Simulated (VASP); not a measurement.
# AlP (F-43m) in VASP: further runs, part 2 of 2

VASP 6.6.1. Earlier steps stand in the parts before.

**4. Equation of state, HSE06, 19.65 Å³/atom (a relaxed cell with its volume scaled by 0.96)**

File POSCAR:

```
AlP                                     
1.0
   -0.0000000000      2.6986895407      2.6986895407
    2.6986895407      0.0000000000      2.6986895407
    2.6986895407      2.6986895407     -0.0000000000
  P               Al            
     1     1
Direct
     0.7500000000000000    0.7500000000000000    0.7500000000000000
     0.0000000000000000    0.0000000000000000    0.0000000000000000
```

File INCAR.step1:

```
ALGO = Normal
EDIFF = 1E-5
ENCUT = 520
GGA = PE
ISIF = 2
ISMEAR = 0
KPAR = 4
LASPH = T
LCHARG = F
LREAL = F
LWAVE = T
NELM = 60
PREC = Accurate
SIGMA = 0.02
```

File INCAR.step2:

```
ALGO = Normal
EDIFF = 1E-7
ENCUT = 520
GGA = PE
HFSCREEN = 0.2
ISIF = 2
ISMEAR = 0
ISTART = 1
KPAR = 4
LASPH = T
LCHARG = F
LHFCALC = T
LREAL = F
LWAVE = F
NELM = 60
PREC = Accurate
PRECFOCK = Fast
SIGMA = 0.02
```

File KPOINTS:

```
k-points
0
Gamma
  6 6 6
```

Potentials or basis: VASP PAW PBE potentials, release 64 (P, Al).

Started as:

```console
> cat potpaw_PBE.64/P/POTCAR potpaw_PBE.64/Al/POTCAR > POTCAR
> cp INCAR.step1 INCAR
> mpirun -np 4 vasp_std > vasp.out
> cp INCAR.step2 INCAR
> mpirun -np 4 vasp_std > vasp.out
```

It took 29 s on 4 MPI ranks of Intel Xeon Platinum 8488C (Sapphire Rapids), shared host; peak memory 0.24 GiB.

It converged, with:

```yaml
Free_energy: -12.0097 eV
Pressure: 4.0 GPa
Band_gap_on_the_k_mesh: 2.22 eV, indirect (least direct gap 4.56 eV)
```

Caveat: the PAW data sets were made with another functional, which shifts forces and pressure a little.

**5. Equation of state, HSE06, 20.06 Å³/atom (a relaxed cell with its volume scaled by 0.98)**

File POSCAR:

```
AlP                                     
1.0
   -0.0000000000      2.7173017809      2.7173017809
    2.7173017809      0.0000000000      2.7173017809
    2.7173017809      2.7173017809     -0.0000000000
  P               Al            
     1     1
Direct
     0.7500000000000000    0.7500000000000000    0.7500000000000000
     0.0000000000000000    0.0000000000000000    0.0000000000000000
```

INCAR.step1 is that of step 4.

INCAR.step2 is that of step 4.

KPOINTS is that of step 4.

Started as:

```console
> cat potpaw_PBE.64/P/POTCAR potpaw_PBE.64/Al/POTCAR > POTCAR
> cp INCAR.step1 INCAR
> mpirun -np 4 vasp_std > vasp.out
> cp INCAR.step2 INCAR
> mpirun -np 4 vasp_std > vasp.out
```

It took 30 s on 4 MPI ranks of Intel Xeon Platinum 8488C (Sapphire Rapids), shared host; peak memory 0.25 GiB.

Results (log left out):

```yaml
Free_energy: -12.0249 eV
Pressure: 1.9 GPa
Band_gap_on_the_k_mesh: 2.26 eV, indirect (least direct gap 4.37 eV)
```

Caveat: the PAW data sets were made with another functional, which shifts forces and pressure a little.

**6. Equation of state, HSE06, 20.47 Å³/atom**

File POSCAR:

```
AlP                                     
1.0
   -0.0000000000      2.7356624850      2.7356624850
    2.7356624850      0.0000000000      2.7356624850
    2.7356624850      2.7356624850     -0.0000000000
  P               Al            
     1     1
Direct
     0.7500000000000000    0.7500000000000000    0.7500000000000000
     0.0000000000000000    0.0000000000000000    0.0000000000000000
```

INCAR.step1 is that of step 5.

INCAR.step2 is that of step 5.

KPOINTS is that of step 5.

Potentials or basis: VASP PAW PBE potentials, release 64 (P, Al).

Started as:

```console
> cat potpaw_PBE.64/P/POTCAR potpaw_PBE.64/Al/POTCAR > POTCAR
> cp INCAR.step1 INCAR
> mpirun -np 4 vasp_std > vasp.out
> cp INCAR.step2 INCAR
> mpirun -np 4 vasp_std > vasp.out
```

It took 56 s on 4 MPI ranks of Intel Xeon Platinum 8488C (Sapphire Rapids), shared host; peak memory 0.25 GiB.

Results (log left out):

```yaml
Free_energy: -12.0296 eV
Pressure: 0.0 GPa
Band_gap_on_the_k_mesh: 2.30 eV, indirect (least direct gap 4.19 eV)
```

Caveat: the PAW data sets were made with another functional, which shifts forces and pressure a little.

**7. Equation of state, HSE06, 20.88 Å³/atom (a relaxed cell with its volume scaled by 1.02)**

File POSCAR:

```
AlP                                     
1.0
   -0.0000000000      2.7537799831      2.7537799831
    2.7537799831      0.0000000000      2.7537799831
    2.7537799831      2.7537799831     -0.0000000000
  P               Al            
     1     1
Direct
     0.7500000000000000    0.7500000000000000    0.7500000000000000
     0.0000000000000000    0.0000000000000000    0.0000000000000000
```

INCAR.step1 is that of step 6.

INCAR.step2 is that of step 6.

KPOINTS is that of step 6.

Started as:

```console
> cat potpaw_PBE.64/P/POTCAR potpaw_PBE.64/Al/POTCAR > POTCAR
> cp INCAR.step1 INCAR
> mpirun -np 4 vasp_std > vasp.out
> cp INCAR.step2 INCAR
> mpirun -np 4 vasp_std > vasp.out
```

It took 64 s on 4 MPI ranks of Intel Xeon Platinum 8488C (Sapphire Rapids), shared host; peak memory 0.25 GiB.

It converged, with:

```yaml
Free_energy: -12.0251 eV
Pressure: -1.7 GPa
Band_gap_on_the_k_mesh: 2.33 eV, indirect (least direct gap 4.01 eV)
```

Caveat: the PAW data sets were made with another functional, which shifts forces and pressure a little.

**8. Equation of state, HSE06, 21.29 Å³/atom (a relaxed cell with its volume scaled by 1.04)**

File POSCAR:

```
AlP                                     
1.0
   -0.0000000000      2.7716621724      2.7716621724
    2.7716621724      0.0000000000      2.7716621724
    2.7716621724      2.7716621724     -0.0000000000
  P               Al            
     1     1
Direct
     0.7500000000000000    0.7500000000000000    0.7500000000000000
     0.0000000000000000    0.0000000000000000    0.0000000000000000
```

INCAR.step1 is that of step 7.

INCAR.step2 is that of step 7.

KPOINTS is that of step 7.

Started as:

```console
> cat potpaw_PBE.64/P/POTCAR potpaw_PBE.64/Al/POTCAR > POTCAR
> cp INCAR.step1 INCAR
> mpirun -np 4 vasp_std > vasp.out
> cp INCAR.step2 INCAR
> mpirun -np 4 vasp_std > vasp.out
```

Wall time 61 s (4 MPI ranks of Intel Xeon Platinum 8488C (Sapphire Rapids), shared host); peak memory 0.25 GiB.

Results (log left out):

```
Free energy            : -12.0122 eV
Pressure               : -3.3 GPa
Band gap on the k mesh : 2.37 eV, indirect (least direct gap 3.83 eV)
```

Caveat: the PAW data sets were made with another functional, which shifts forces and pressure a little.

**9. Equation of state, HSE06**

This run uses another cell than the first one, of 20.47 Å³/atom, 1.011 times its volume.

Potentials or basis: VASP PAW PBE potentials, release 64 (P, Al).

This step only gathers the single runs of the series.

What came out:

- Equilibrium volume: 20.47 Å³/atom
- Bulk modulus: 91 GPa
- Pressure derivative of the bulk modulus: 4.8 (rough: it moves with the points fitted)

Energy against volume, from the lowest point:
```csv
volume (Å³/atom),energy (meV/atom)
19.654,9.92
20.064,2.31
20.473,0.00
20.883,2.23
21.292,8.68
```

Caveat: the PAW data sets were made with another functional, which shifts forces and pressure a little.
